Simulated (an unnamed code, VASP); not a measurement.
This is a calculation of HfO2 for VASP 6.6.1.

INCAR

```
ALGO = Fast
EDIFF = 1E-6
ENCUT = 520
GGA = PE
ISIF = 2
ISMEAR = 0
LASPH = True
LCHARG = False
LREAL = False
LWAVE = False
NELM = 80
PREC = Accurate
SIGMA = 0.012
```

File KPOINTS:

```
k-points
0
Gamma
  5 5 5
```

The input POSCAR:

```
HfO2
1.0
    5.1180000000      0.0000000000      0.0000000000
    0.0000000000      5.1857000000      0.0000000000
   -0.8586630598      0.0000000000      5.2138671406
Hf O
4 8
Direct
    0.2755000000      0.4603000000      0.7080000000
    0.7245000000      0.9603000000      0.7920000000
    0.7245000000      0.5397000000      0.2920000000
    0.2755000000      0.0397000000      0.2080000000
    0.0742000000      0.1684000000      0.8467000000
    0.9258000000      0.6684000000      0.6533000000
    0.9258000000      0.8316000000      0.1533000000
    0.0742000000      0.3316000000      0.3467000000
    0.4487000000      0.7419000000      0.9801000000
    0.5513000000      0.2419000000      0.5199000000
    0.5513000000      0.2581000000      0.0199000000
    0.4487000000      0.7581000000      0.4801000000
```

Potentials or basis: VASP PAW PBE potentials, release 64 (Hf_pv, O).

Run with:

```bash
$ cat potpaw_PBE.64/Hf_pv/POTCAR potpaw_PBE.64/O/POTCAR > POTCAR
$ mpirun -np 1 vasp_std > vasp.out
```

Question: Set up the same calculation for the unnamed code. Potentials there: unnamed-code PAW.

Answer: As run (the cutoff follows the program's own potentials):

Contents of input.yaml:

```yaml
crystal:
  lattice:
    - [5.118, 0.0, 0.0]
    - [0.0, 5.1857, 0.0]
    - [-0.8586630598, 0.0, 5.2138671406]
  atoms:
    - { symbol: Hf, position: [0.2755, 0.4603, 0.708] }
    - { symbol: Hf, position: [0.7245, 0.9603, 0.792] }
    - { symbol: Hf, position: [0.7245, 0.5397, 0.292] }
    - { symbol: Hf, position: [0.2755, 0.0397, 0.208] }
    - { symbol: O, position: [0.0742, 0.1684, 0.8467] }
    - { symbol: O, position: [0.9258, 0.6684, 0.6533] }
    - { symbol: O, position: [0.9258, 0.8316, 0.1533] }
    - { symbol: O, position: [0.0742, 0.3316, 0.3467] }
    - { symbol: O, position: [0.4487, 0.7419, 0.9801] }
    - { symbol: O, position: [0.5513, 0.2419, 0.5199] }
    - { symbol: O, position: [0.5513, 0.2581, 0.0199] }
    - { symbol: O, position: [0.4487, 0.7581, 0.4801] }
hamiltonian:
  xc: pbe
  pseudopotentials: { kind: paw }
kpoints:
  mp_grid: { grid: [5, 5, 5] }
scf:
  occupations: { method: gaussian, width: 0.012 }
output:
  forces: true
  stress: true
  eigenvalues: true
```

Potentials or basis: unnamed-code PAW.

Run with:

```bash
$ dft run input.yaml --threads 4 --pin off --max-ram 11264MiB --backend cpu --events-out ev --progress --plain --runs-dir out
```

Both were run:

|  | VASP | unnamed code | unnamed code less VASP |
| --- | --- | --- | --- |
| gap on the k mesh at the Fermi level (eV) | 4.16 | 4.21 | +0.041 |
| least direct gap on the mesh (eV) | 4.23 | 4.27 | +0.038 |
| pressure (GPa) | 2.6 | 5.9 | +3.22 |
| largest component of the traceless stress (GPa) | 0.68 | 0.66 | -0.017 |
| rms of the force components (eV/Å) | 0.169 | 0.186 | +0.0176 |

Atom by atom the forces differ by 0.034 eV/Å (rms over components). The two sets of potentials don't hold the same shells in valence.

Caveats: spin-orbit coupling is left out, which moves the levels of the heavy elements; an odd mesh through Γ misses points on the zone boundary, where band edges often lie (VASP); odd divisions of the mesh miss points on the zone boundary, where band edges often lie, so the gap on the mesh can be too wide (unnamed code); the pressure holds a Pulay correction of +0.8 GPa for the finite cutoff (unnamed code).

Cost of the runs:

- unnamed code: 23 s of wall time on 4 threads of an Intel Xeon at 2.5 GHz (Skylake/Cascade Lake), started by `dft run input.yaml --threads 4 --pin off --max-ram 11264MiB --backend cpu --events-out ev --progress --plain --runs-dir out`.

Each run was timed once on a host shared with other jobs, which can slow it. A run may also have computed things that aren't shown. The unnamed code was a development build. These times show the scale of the cost.
